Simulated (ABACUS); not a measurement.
# SnS (Cmcm) in ABACUS: single point with MS2

Aim: the single point of SnS with MS2.

Program: ABACUS 3.10.1. These are calculated values, not measurements. Logs are shortened: lines on timing, memory, paths and dates and some standing lists are left out, and cuts for length are marked.

## Step 1: Starting point

It takes space group Cmcm (No. 63, orthorhombic). The conventional cell has a = 4.148 Å, b = 11.480 Å, c = 4.177 Å, α = 90.00°, β = 90.00°, γ = 90.00°. Sn (site symmetry m2m) is surrounded by 5 S at 2.63 to 2.96 Å. S (site symmetry m2m) is surrounded by 5 Sn at 2.63 to 2.96 Å.

Measurements of this composition are mostly on another form, of space group No. 62.

## Step 2: Single point, MS2

The input, run_abacus.py:

```python
"""ABACUS run from a structure file: ASE reads it, the script writes STRU, KPT and INPUT."""
import re
import subprocess
import spglib
from ase import Atoms
from ase.io import read
from ase.units import Bohr

atoms = read("SnS.cif")
cell, frac, numbers = spglib.standardize_cell((atoms.cell[:], atoms.get_scaled_positions(), atoms.numbers), to_primitive=True, symprec=1e-4)
atoms = Atoms(numbers=numbers, cell=cell, scaled_positions=frac, pbc=True)  # the primitive cell
atoms = atoms[(-atoms.numbers).argsort(kind="stable")]  # ABACUS lists atoms element by element
pseudo = {'Sn': 'Sn_ONCV_PBE-1.2.upf', 'S': 'S_ONCV_PBE-1.2.upf'}
orbital = {}
magmoms = None
kmesh = [4, 4, 4]
params = {
    'suffix': 'SnS',
    'calculation': 'scf',
    'basis_type': 'pw',
    'pseudo_dir': './',
    'symmetry': 1,
    'dft_functional': 'MGGA_X_MS2+GGA_C_REGTPSS',
    'ecutwfc': 84,
    'pseudo_rcut': 10,
    'nspin': 1,
    'nbands': 30,
    'ks_solver': 'dav',
    'smearing_method': 'fd',
    'smearing_sigma': 0.00367493,
    'scf_thr': 1e-08,
    'scf_nmax': 100,
    'mixing_type': 'broyden',
    'mixing_beta': 0.7,
    'cal_force': 1,
    'cal_stress': 1,
    'mixing_tau': 1,
    'out_chg': 1,
    'kpar': 4,
}

symbols = atoms.get_chemical_symbols()
elements = list(dict.fromkeys(symbols))
lines = ["ATOMIC_SPECIES"] + [f"{e} {atoms.get_masses()[symbols.index(e)]:.4f} {pseudo[e]}" for e in elements]
if orbital:
    lines += ["", "NUMERICAL_ORBITAL"] + [orbital[e] for e in elements]
lines += ["", "LATTICE_CONSTANT", f"{1 / Bohr:.10f}", "", "LATTICE_VECTORS"]
lines += [" ".join(f"{x:.10f}" for x in v) for v in atoms.cell]
lines += ["", "ATOMIC_POSITIONS", "Direct"]
for e in elements:
    lines += ["", e, "0.0", str(symbols.count(e))]
    for i, p in enumerate(atoms.get_scaled_positions(wrap=False)):
        if symbols[i] == e:
            mag = "" if magmoms is None else " mag " + " ".join(str(x) for x in (magmoms[i] if isinstance(magmoms[i], list) else [magmoms[i]]))
            lines.append(" ".join(f"{x:.10f}" for x in p) + " 1 1 1" + mag)
open("STRU", "w").write("\n".join(lines) + "\n")
open("KPT", "w").write("K_POINTS\n0\nGamma\n%d %d %d 0 0 0\n" % tuple(kmesh))
open("INPUT", "w").write("INPUT_PARAMETERS\n" + "".join(f"{k:<20s}{v}\n" for k, v in params.items()))

done = subprocess.run(['mpirun', '-np', '4', 'abacus'])
if done.returncode:
    raise SystemExit(done.returncode)
log = open("OUT.SnS/running_scf.log").read()
print("final energy (eV):", re.findall(r"FINAL_ETOT_IS (\S+)", log))
```

The input, SnS.cif:

```cif
data_SnS
_cell_length_a 4.14800000
_cell_length_b 11.48000000
_cell_length_c 4.17700000
_cell_angle_alpha 90.00000000
_cell_angle_beta 90.00000000
_cell_angle_gamma 90.00000000
_space_group_name_H-M_alt 'Cmcm'
_space_group_name_Hall '-C 2c 2'
_space_group_IT_number 63
loop_
_space_group_symop_operation_xyz
'x,y,z'
'-x,-y,-z'
'-x,-y,z+1/2'
'x,y,-z+1/2'
'x,-y,-z'
'-x,y,z'
'-x,y,-z+1/2'
'x,-y,z+1/2'
'x+1/2,y+1/2,z'
'-x+1/2,-y+1/2,-z'
'-x+1/2,-y+1/2,z+1/2'
'x+1/2,y+1/2,-z+1/2'
'x+1/2,-y+1/2,-z'
'-x+1/2,y+1/2,z'
'-x+1/2,y+1/2,-z+1/2'
'x+1/2,-y+1/2,z+1/2'
loop_
_atom_site_label
_atom_site_type_symbol
_atom_site_symmetry_multiplicity
_atom_site_Wyckoff_symbol
_atom_site_fract_x
_atom_site_fract_y
_atom_site_fract_z
_atom_site_occupancy
Sn1 Sn 4 c 0.0000000000 0.8800000000 0.7500000000 1
S1 S 4 c 0.0000000000 0.6510000000 0.7500000000 1
```

Potentials or basis: SG15 ONCV 1.2 PBE, plane waves.

Launch:

```sh
$ OMP_NUM_THREADS=1 python run_abacus.py > log
```

running log:

```text
ABACUS v3.10.1

               Atomic-orbital Based Ab-initio Computation at UStc

 ------------------------------------------------------------------------------------

 READING GENERAL INFORMATION
                           global_out_dir = OUT.SnS/
                           global_in_card = INPUT
                               pseudo_dir = ./
                              orbital_dir =
                                    DSIZE = 4
                                    GSIZE = 1
[... 5 lines left out ...]

 READING ATOM TYPE 1
                               atom label = Sn
                      L=0, number of zeta = 1
                      L=1, number of zeta = 1
                      L=2, number of zeta = 1
             number of atom for this type = 2

 READING ATOM TYPE 2
                               atom label = S
                      L=0, number of zeta = 1
                      L=1, number of zeta = 1
                      L=2, number of zeta = 1
             number of atom for this type = 2

                        TOTAL ATOM NUMBER = 4
DIRECT COORDINATES
    atom                   x                   y                   z     mag                  vx                  vy                  vz
taud_Sn1            0.1200000000        0.8800000000        0.7500000000  0.0000        0.0000000000        0.0000000000        0.0000000000
taud_Sn2            0.8800000000        0.1200000000        0.2500000000  0.0000        0.0000000000        0.0000000000        0.0000000000
taud_S1            0.3490000000        0.6510000000        0.7500000000  0.0000        0.0000000000        0.0000000000        0.0000000000
taud_S2            0.6510000000        0.3490000000        0.2500000000  0.0000        0.0000000000        0.0000000000        0.0000000000

                          Volume (Bohr^3) = 671.138
                             Volume (A^3) = 99.4522

 Lattice vectors: (Cartesian coordinate: in unit of a_0)
               +2.074               -5.74                  +0
               +2.074               +5.74                  +0
                   +0                  +0              +4.177
 Reciprocal vectors: (Cartesian coordinate: in unit of 2 pi/a_0)
             +0.24108           -0.087108                  +0
             +0.24108           +0.087108                  -0
                   -0                  -0           +0.239406
 The esolver type has been set to : ksdft_pw

                PAO radial cut off (Bohr) = 10

 Read in pseudopotential file is Sn_ONCV_PBE-1.2.upf
                     pseudopotential type = NC
          exchange-correlation functional = PBE
                 nonlocal core correction = 0
                        valence electrons = 14
                                     lmax = 2
                           number of zeta = 0
                     number of projectors = 6
                           L of projector = 0
                           L of projector = 0
                           L of projector = 1
                           L of projector = 1
                           L of projector = 2
                           L of projector = 2
[... 173 lines left out ...]
        1            637          10581

 SETUP NONLOCAL PSEUDOPOTENTIALS IN PLANE WAVE BASIS
 Sn non-local projectors:
 projector 1 L=0
 projector 2 L=0
 projector 3 L=1
 projector 4 L=1
 projector 5 L=2
 projector 6 L=2
 S non-local projectors:
 projector 1 L=0
 projector 2 L=0
 projector 3 L=1
 projector 4 L=1
      TOTAL NUMBER OF NONLOCAL PROJECTORS = 52

 Init Non-Local PseudoPotential table :
 Init Non-Local-Pseudopotential done.

                                     npwx = 8756

 -------------------------------------------
 SELF-CONSISTENT
 -------------------------------------------
                                 init_chg = atomic

 PW ALGORITHM --------------- ION=   1  ELEC=   1--------------------------------

 Notice: Threshold on eigenvalues was too large.
 hsover_error=0.4 > DRHO=0.178349
 Origin diag ethr = 0.01
 New diag ethr = 0.000445873

 Density error is 0.172487142615
                          Error Threshold = 0.000445873001101
----------------------------------------------------------
     Energy           Rydberg                 eV
----------------------------------------------------------
 E_KohnSham     -278.1636584368      -3784.6107312656
 E_Harris       -279.5815460006      -3803.9020812572
 E_Fermi        0.8166817342         11.1115250380
----------------------------------------------------------
[... 99 lines left out ...]
 Density error is 1.81823236302e-09
                          Error Threshold = 4.72683330798e-10
----------------------------------------------------------
     Energy           Rydberg                 eV
----------------------------------------------------------
 E_KohnSham     -278.4562314301      -3788.5913910560
 E_KS(sigma->0) -278.4562312707      -3788.5913888879
 E_Harris       -278.4560429984      -3788.5888273110
 E_band         -7.8490733150        -106.7921211040
 E_one_elec     -75.1033760893       -1021.8338538516
 E_Hartree      55.8757709209        760.2288646666
 E_xc           -34.3549973827       -467.4237191802
 E_Ewald        -224.8736285602      -3059.5626783546
 E_entropy(-TS) -0.0000003187        -0.0000043362
 E_descf        0.0000000000         0.0000000000
 E_exx          0.0000000000         0.0000000000
 E_Fermi        0.8054760793         10.9590642810
----------------------------------------------------------

 charge density convergence is achieved
 final etot is -3788.5913911 eV
 EFERMI = 10.959064281 eV

 STATE ENERGY(eV) AND OCCUPATIONS    NSPIN == 1
 1/6 kpoint (Cartesian) = 0.0000 0.0000 0.0000 (8735 pws)
       1       -10.3825      0.0312500
       2       -10.3771      0.0312500
       3       -10.3550      0.0312500
       4       -10.3498      0.0312500
       5       -10.3477      0.0312500
       6       -10.3439      0.0312500
[... 182 lines left out ...]
      29        19.2651    4.47382e-74
      30        19.3461    8.85848e-75

------------------------------------------------------------------------------------------
 TOTAL-FORCE (eV/Angstrom)
------------------------------------------------------------------------------------------
                       Sn1         0.0000000000         0.0643236708         0.0000000000
                       Sn2         0.0000000000        -0.0643236708         0.0000000000
                        S1         0.0000000000         0.0733665359         0.0000000000
                        S2         0.0000000000        -0.0733665359         0.0000000000
------------------------------------------------------------------------------------------

----------------------------------------------------------------
 TOTAL-STRESS (KBAR)
----------------------------------------------------------------
       342.7197822567         0.0000000000         0.0000000000
         0.0000000000       363.3921277210         0.0000000000
         0.0000000000         0.0000000000       341.6557019040
----------------------------------------------------------------
 TOTAL-PRESSURE: 349.255871 KBAR

 --------------------------------------------
 !FINAL_ETOT_IS -3788.5913910559720534 eV
 --------------------------------------------
```

Wall time 99 s (4 MPI ranks of AMD EPYC 9R14 (Zen 4), shared host); peak memory 0.88 GiB.

What came out:

```yaml
Free_energy: -3788.5914 eV
Pressure: 34.9 GPa
Largest_force: 0.073 eV/Å
Band_gap_on_the_k_mesh: 0.95 eV, indirect (least direct gap 1.45 eV)
```

Forces on the atoms (eV/Å):
```
Sn   0.000  0.064  0.000
Sn   0.000 -0.064  0.000
S    0.000  0.073  0.000
S    0.000 -0.073  0.000
```

Caveat: the pressure on the cell as given is tens of GPa; the potentials were made for another functional, which shifts forces and pressure; spin-orbit coupling is left out, which moves the levels of the heavy elements; the cell was measured hot, at 905 K. A k mesh can miss the band edges.
